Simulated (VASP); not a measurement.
YRh:

```
Y Rh
1.0
     3.40700    0.00000    0.00000
     0.00000    3.40700    0.00000
     0.00000    0.00000    3.40700
Y Rh
1 1
Direct
  0.50000 0.50000 0.50000
  0.00000 0.00000 0.00000
```

| Property | Result |
| --- | --- |
| Program | VASP 6.6.1 |
| Task | relaxation of cell and atoms |
| Functional | PBE |
| Potentials or basis | VASP PAW PBE potentials, release 64 (Y_sv, Rh_pv) |
| Cutoff | 600 eV |
| k mesh | 12 × 12 × 12 |
| Occupations | gaussian, width 0.1 eV |
| Spin | no spin polarisation |

At the start: pressure 2.5 GPa; volume 19.77 Å³/atom.

Problem. Where does the relaxation end?

Solution. Over 3 steps the energy falls by 3.4 meV/atom and the volume is 20.22 Å³/atom (+2.2 %); space group Pm-3m (No. 221, to 0.05 Å).

Step by step:
```tsv
step	energy change (eV)	largest force (eV/Å)	pressure (GPa)	volume (Å³)
1	0.0000	0.0000	2.52	39.55
2	0.0003	0.0000	-2.41	41.36
3	-0.0068	0.0000	-0.01	40.43
```

Final structure:
```cif
data_structure
_symmetry_space_group_name_H-M 'P 1'
_symmetry_Int_Tables_number 1
_cell_length_a 3.4322
_cell_length_b 3.4322
_cell_length_c 3.4322
_cell_angle_alpha 90.000
_cell_angle_beta 90.000
_cell_angle_gamma 90.000
_cell_volume 40.43
loop_
_atom_site_label
_atom_site_type_symbol
_atom_site_fract_x
_atom_site_fract_y
_atom_site_fract_z
_atom_site_occupancy
Y1 Y 0.50000 0.50000 0.50000 1
Rh1 Rh 0.00000 0.00000 0.00000 1
```

Timing: the PBE cell relaxation behind this (2 atoms in its input) needed 2.4 min on one MPI rank of Intel Xeon Platinum 8375C (Ice Lake). The command was `mpirun -np 1 vasp_std > vasp.out`. The host was shared, so the time is rough.
